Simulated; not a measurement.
The system is Sn.

```
Sn
1.0
    -1.89465    1.89465    1.89465
     1.89465   -1.89465    1.89465
     1.89465    1.89465   -1.89465
Sn
1
Direct
  0.00000 0.00000 0.00000
```

This isn't the form of Sn at room conditions, which is tetragonal (white tin).

A run of the program on this cell left the log below. Logs are shortened: lines on timing, memory, paths and dates and some standing lists are left out, and cuts for length are marked.

```text
Warning: RAYON_NUM_THREADS=2 ignored (pool sized by the plan → 2); use --threads N
Engine: dft, aarch64-unknown-linux-gnu
Pseudopotentials: kind: paw
Pseudopotential: Sn, paw, valence charge 14, recommended cutoff 420 eV (normal), Sn.paw
Functional definition: PBEsol
  exchange = pbesol_x
  correlation = pbesol_c
Crystal: 1 atoms, lattice volume = 27.205 Å³
Basis set: ecut = 420 eV, 555 PW (Γ), exchange–correlation on 48×48×48 points (8 copies of the dense FFT grid, shifted against one another)
Bands: 11, of which v1, the nominal top of the filled ones, is band 7 counted from 1 (6 counted from 0)
Symmetry: 48 space group operations
Space group: Im-3m (ITA 229), of the structure as read, at distance tolerance 3.0e-5 Å
k-points: 47 of 1000
Non-local potential: Sn, projectors of the file, l = 0: 2, l = 1: 2, l = 2: 2, l = 3: 2
PAW form: soft (Blöchl's): semilocal exchange-correlation on the pseudo side does not see the compensation charge
PAW frozen core: Sn, regenerated for the run's functional, and the local potential with it (the file was generated under x = pbe(κ = 0.804, μ = 0.2195149727645171), c = pbe(β = 0.06672455060314922))
PAW one-centre angular grid: Sn, 590 points (default); XC on 64 Gauss nodes
Initial density: superposition of atomic densities (neutral atoms: chi_scale 0, normalization atom), corrected by the library's trained network
Initial wavefunctions: pseudopotential atomic-orbital guess
Functional: x = pbesol(κ = 0.804, μ = 0.12345679012345678), c = pbesol(β = 0.046)
SCF iter   1: F=—  HF=-5949.734743 eV  |F-HF|=—  |Δ(HF+E_count)|=         —  Δρ=2.36e-3  dr2=9.49e-4  ethr=1.77e-3  ⟨swp⟩=5.7  Hψ=3046  notcnv=0
preconditioner: auto → Kerker (q_TF=auto, 2.442 Å⁻¹)  [metal: Δε(μ)=0.088 eV  Ē_g=23.115 eV  σ=0.050 eV  W_gap=0.37  n_scr=12 (ndim 8)  ℏωp=26.6 eV  f_vac=0.000  D(μ)=0.89/eV (n_scr^D=12)]
SCF iter   2: F=—  HF=-5949.733542 eV  |F-HF|=—  |Δ(HF+E_count)|=   1.20e-3  Δρ=1.28e-3  dr2=3.14e-4  ethr=6.78e-6  ⟨swp⟩=1.9  Hψ=956  notcnv=0
SCF iter   3: F=—  HF=-5949.733415 eV  |F-HF|=—  |Δ(HF+E_count)|=   1.27e-4  Δρ=3.78e-4  dr2=2.03e-5  ethr=2.24e-6  ⟨swp⟩=2.0  Hψ=839  notcnv=0  defer=1
SCF iter   4: F=—  HF=-5949.733388 eV  |F-HF|=—  |Δ(HF+E_count)|=   2.68e-5  Δρ=1.37e-4  dr2=5.17e-6  ethr=1.45e-7  ⟨swp⟩=2.0  Hψ=839  notcnv=0
SCF iter   5: F=—  HF=-5949.733387 eV  |F-HF|=—  |Δ(HF+E_count)|=   1.13e-6  Δρ=1.02e-4  dr2=2.68e-6  ethr=3.69e-8  ⟨swp⟩=1.0  Hψ=507  notcnv=0
SCF iter   6: F=—  HF=-5949.733385 eV  |F-HF|=—  |Δ(HF+E_count)|=   1.69e-6  Δρ=2.99e-5  dr2=2.16e-7  ethr=1.92e-8  ⟨swp⟩=2.1  Hψ=827  notcnv=0
[... 56 lines left out ...]
SCF converged after 5 iterations
Free energy (F): -5949.495755 eV
Harris-Foulkes:  -5949.495755 eV  (|F-HF|=1.82e-12)
Internal energy: -5949.493697 eV  (E = F + TS)
E sigma→0 (E₀):  -5949.494726 eV
Entropy (-TS):   -0.002058 eV (-2.058 meV/atom)
Fermi energy:    15.001703 eV
--- Per-component energies (eV) ---
  E_band       = -26.886085
  E_kinetic    = 190.815153
  E_local      = -641.394058  (includes V_loc(G=0)·N_el)
  E_nonlocal   = -30.400064
  E_hartree    = 453.793033
  E_xc         = -381.591712
  E_vxc        = -99.916547  (∫ρ·V_xc dr)
  E_paw        = -4064.475363  (= ΣΔE_a)
  E_vpaw       = -353.576644  (= ΣTr[D̂ρ^β])
  E_aug_tail   = -0.000000  (compensation charges beyond the density's cutoff)
  E_ewald      = -1476.525526
  E_core_change = 0.284840  (= ΣΔE_core)
  E_smearing   = -0.002058  (= −TS)
  E_closure    = 0.000000  (closes the sum)
  Σ components = -5949.495755   (vs F -5949.495755, Δ=0.00e0)
--- Forces (eV/Å), atoms counted from 1 ---
  atom   1  Sn     0.00000000    -0.00000000     0.00000000
  max |Σ_I F_I| component: 5.42e-31 eV/Å
--- Stress (GPa, compression-positive) ---
       19.967101       0.000000      -0.000000
       -0.000000      19.967101       0.000000
        0.000000      -0.000000      19.967101
  P = ⅓ Tr σ = 19.9671 GPa (199.671 kbar)
--- Band table (eV; the first three rows and the last of 47) ---
  k-point 0: bands = ["-6.7575", "-6.7575", "-6.7575", "-6.4637", "-6.4637", "1.7646", "25.6447", "25.6447", "25.6447", "27.5266", "27.5266"]
  k-point 1: bands = ["-6.7680", "-6.7460", "-6.7140", "-6.4750", "-6.4645", "2.0341", "23.1437", "24.4255", "24.9787", "26.5061", "26.7255"]
  k-point 2: bands = ["-6.7955", "-6.7256", "-6.5983", "-6.4975", "-6.4663", "2.8498", "19.0763", "22.5203", "23.5591", "25.6647", "25.6798"]
  k-point 46: bands = ["-6.8415", "-6.8415", "-6.3277", "-6.3277", "-6.3277", "14.1751", "14.1751", "14.1751", "14.2253", "18.7968", "18.7968"]
--- Relaxed structure (5 steps of the walk, 5 accepted, 1 SCFs on fresh bases) ---
  F+E_penalty+E_count = -5949.49575534 eV   max|allowed force component| = 0.000e0 eV/Å   (the final SCF, on the basis selected at the relaxed cell)
  cell:  # Å, volume = 21.0383 Å³
    - [-1.739069089909498, 1.739069089909498, 1.739069089909498]
    - [1.739069089909498, -1.739069089909498, 1.739069089909498]
    - [1.739069089909498, 1.739069089909498, -1.739069089909498]
  atoms:
    - { symbol: Sn, position: [0.0, 0.0, 0.0] }
```

What input gives this log?

Relaxation of cell and atoms with PBEsol, no spin polarisation. The files as run (others can give the same):

input.yaml
```yaml
crystal:
  lattice:
    - [-1.8946518192, 1.8946518192, 1.8946518192]
    - [1.8946518192, -1.8946518192, 1.8946518192]
    - [1.8946518192, 1.8946518192, -1.8946518192]
  atoms:
    - { symbol: Sn, position: [0.0, 0.0, 0.0] }
hamiltonian:
  xc: pbesol
  pseudopotentials: { kind: paw }
kpoints:
  mp_grid: { grid: [10, 10, 10] }
scf:
  occupations: { method: fermi_dirac, width: 0.05 }
output:
  forces: true
  stress: true
  eigenvalues: true
relax:
  f_tol: 0.01
  max_steps: 40
  cell: { stress_tol: 0.05, p_target: 20.0 }
```

Potentials or basis: built-in PAW.
Command:
```console
$ dft run input.yaml --threads 2 --pin off --max-ram 5632MiB --backend cpu --events-out ev --progress --plain --runs-dir out
```

Caveat: the volume moved by over 15 %; the plane-wave basis is chosen anew once the cell has moved, so the energies of steps on either side of that aren't comparable; the PAW data sets come from PBE, with cores solved anew for the run's functional, which leaves a small shift of forces and pressure.

Run time: the PBEsol cell relaxation behind this needed 4.1 s on 2 threads of Arm Neoverse V1, with a peak memory of 0.29 GiB. The host was shared, so the time is rough. The program was a development build.
